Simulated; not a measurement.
# Band structure of NbRu

```
Nb Ru
1.0
     3.18649    0.00000    0.00000
     0.00000    3.18649    0.00000
     0.00000    0.00000    3.18649
Nb Ru
1 1
Cartesian
  0.0000 0.0000 0.0000
  1.5932 1.5932 1.5932
```

Atom numbers follow the list: Nb1, Ru2.

Structure from Materials Project entry mp-11516 (possibly hypothetical), not relaxed further.

Spin polarisation is left out, and whether a magnetic state lies lower isn't shown here.

These are results of DFT, PBEsol, all-electron LAPW, scalar-relativistic, not measurements.

Settings: a Γ-centred 10×10×10 k mesh, Fermi–Dirac smearing of 0.03 eV, basis error target 1 meV/atom, no spin polarisation.

Points in fractions of the reciprocal vectors of this cell: Γ (0, 0, 0), X (0, 0.5, 0), M (0.5, 0.5, 0), R (0.5, 0.5, 0.5). The path joins them by straight lines in the order Γ–X–M–Γ–R–X–R–M; legs that retrace an earlier one aren't tabulated. Energies are in eV from the Fermi level.

Problem. Metal or insulator at this level of theory?

Solution. No gap opens: metallic or semimetallic.

Problem. Tabulate bands 25 to 31, counted from the lowest band of the run, along the path.

Solution. 
| k (1/Å) | point | band 25 | band 26 | band 27 | band 28 | band 29 | band 30 | band 31 |
| --- | --- | --- | --- | --- | --- | --- | --- | --- |
| 0.00 | Γ | -2.25 | -2.25 | -2.25 | 0.82 | 0.82 | 3.37 | 3.37 |
| 0.14 |  | -2.26 | -2.26 | -2.21 | 0.70 | 0.87 | 3.07 | 3.07 |
| 0.28 |  | -2.27 | -2.27 | -2.11 | 0.36 | 0.99 | 2.39 | 2.39 |
| 0.42 |  | -2.29 | -2.29 | -1.94 | -0.15 | 1.16 | 1.62 | 1.62 |
| 0.56 |  | -2.28 | -2.28 | -1.73 | -0.77 | 0.89 | 0.89 | 1.30 |
| 0.70 |  | -2.24 | -2.24 | -1.51 | -1.42 | 0.30 | 0.30 | 1.28 |
| 0.85 |  | -2.19 | -2.19 | -2.01 | -1.33 | -0.10 | -0.10 | 1.09 |
| 0.99 | X | -2.30 | -2.17 | -2.17 | -1.26 | -0.24 | -0.24 | 0.97 |
| 1.13 |  | -2.57 | -2.29 | -1.67 | -1.66 | -0.24 | 0.21 | 1.09 |
| 1.27 |  | -2.60 | -2.47 | -2.27 | -1.03 | -0.21 | 0.98 | 1.37 |
| 1.41 |  | -2.98 | -2.82 | -1.95 | -0.36 | -0.16 | 1.67 | 1.78 |
| 1.55 |  | -3.27 | -2.30 | -1.17 | -0.10 | 0.27 | 1.82 | 2.53 |
| 1.69 |  | -3.61 | -1.49 | -0.26 | -0.04 | 0.82 | 1.72 | 3.16 |
| 1.83 |  | -3.81 | -0.68 | 0.01 | 0.60 | 1.20 | 1.35 | 3.41 |
| 1.97 | M | -3.88 | -0.26 | 0.08 | 1.02 | 1.02 | 1.33 | 3.19 |
| 2.17 |  | -3.69 | -0.95 | -0.31 | 0.74 | 1.11 | 1.18 | 3.32 |
| 2.37 |  | -3.14 | -2.13 | -1.30 | 0.19 | 0.71 | 1.18 | 2.35 |
| 2.57 |  | -3.28 | -2.33 | -2.19 | -0.13 | 0.42 | 1.05 | 1.30 |
| 2.77 |  | -2.94 | -2.45 | -1.65 | 0.21 | 0.45 | 0.78 | 0.93 |
| 2.97 |  | -2.60 | -2.35 | -1.75 | 0.40 | 0.86 | 1.46 | 1.54 |
| 3.17 |  | -2.34 | -2.27 | -2.10 | 0.68 | 0.83 | 2.70 | 2.79 |
| 3.37 | Γ | -2.25 | -2.25 | -2.25 | 0.82 | 0.82 | 3.37 | 3.37 |
| 3.61 |  | -2.36 | -2.36 | -2.00 | 0.73 | 0.73 | 2.17 | 3.08 |
| 3.85 |  | -2.69 | -2.69 | -1.66 | 0.59 | 0.64 | 0.64 | 2.43 |
| 4.10 |  | -3.14 | -3.14 | -2.76 | 0.76 | 0.76 | 1.40 | 1.79 |
| 4.34 |  | -3.52 | -3.27 | -3.27 | 0.74 | 0.74 | 1.68 | 1.68 |
| 4.59 |  | -3.02 | -2.82 | -2.82 | 0.30 | 0.30 | 2.34 | 2.34 |
| 4.83 |  | -2.76 | -2.76 | -2.64 | -0.05 | -0.05 | 3.04 | 3.04 |
| 5.07 | R | -2.85 | -2.85 | -2.85 | -0.18 | -0.18 | 3.33 | 3.33 |
| 5.27 |  | -2.97 | -2.71 | -2.51 | -0.14 | -0.06 | 3.05 | 3.23 |
| 5.47 |  | -3.22 | -2.63 | -2.10 | -0.03 | 0.17 | 2.34 | 3.01 |
| 5.67 |  | -3.47 | -2.67 | -1.91 | 0.14 | 0.31 | 1.41 | 2.83 |
| 5.87 |  | -3.39 | -2.69 | -1.96 | 0.26 | 0.31 | 0.40 | 2.75 |
| 6.07 |  | -3.18 | -2.48 | -2.10 | -0.59 | 0.07 | 0.41 | 2.49 |
| 6.27 |  | -2.80 | -2.17 | -1.88 | -1.48 | -0.15 | 0.29 | 1.33 |
| 6.47 | X | -2.30 | -2.17 | -2.17 | -1.26 | -0.24 | -0.24 | 0.97 |
| 7.86 | R | -2.85 | -2.85 | -2.85 | -0.18 | -0.18 | 3.33 | 3.33 |
| 8.00 |  | -3.07 | -2.61 | -2.61 | -0.18 | -0.11 | 3.15 | 3.32 |
| 8.14 |  | -3.61 | -2.13 | -2.13 | -0.20 | 0.03 | 2.72 | 3.30 |
| 8.28 |  | -3.82 | -1.51 | -1.51 | -0.21 | 0.11 | 2.25 | 3.27 |
| 8.43 |  | -3.87 | -0.80 | -0.80 | -0.23 | 0.13 | 1.85 | 3.24 |
| 8.57 |  | -3.89 | -0.24 | -0.04 | -0.04 | 0.11 | 1.56 | 3.22 |
| 8.71 |  | -3.88 | -0.25 | 0.09 | 0.67 | 0.67 | 1.39 | 3.20 |
| 8.85 | M | -3.88 | -0.26 | 0.08 | 1.02 | 1.02 | 1.33 | 3.19 |

The run behind this (2 atoms in its input) needed 31 s on one thread of Arm Neoverse V1. Command: `dft run input.yaml --threads 1 --pin off --max-ram 2048MiB --backend cpu --events-out ev --progress --plain --runs-dir out`. The host was shared, and the program was a development build.
